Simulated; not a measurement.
# YSi2 (P6/mmm) under several functionals

Plane-wave DFT with scalar-relativistic PAW potentials. The same structure was relaxed (cell and atoms, symmetry kept) in separate runs at each level. No spin polarisation.

```tsv
level	cutoff (eV)	k mesh	V (Å³/atom)	a (Å)	c (Å)
PBEsol	420	12×12×10	18.576	4.066	3.893
r2SCAN	500	12×12×10	19.123	4.071	3.997
PBE	420	12×12×10	19.222	4.102	3.958
```

Q: Where does LDA (420 eV, k mesh 12×12×10) fall?

A: V (Å³/atom) 18.134, a (Å) 4.034, c (Å) 3.860. Its volume is the smallest of the set. The usual order of volumes, LDA < PBEsol < PBE, holds here (18.134, 18.576, 19.222 Å³/atom). As a rule LDA overbinds; PBEsol, built on the gradient expansion of slowly varying densities, lies between LDA and PBE; PBE's stronger gradient term for exchange weakens bonds. r2SCAN lies 0.5 % under PBE in volume.

Cost: 4 timed runs behind this (inputs of 3 atoms) needed 4.9 to 13 s of wall time each, on 4 to 8 threads of various Arm Neoverse and Intel Xeon processors. The hosts were shared with other jobs. The program was a development build.
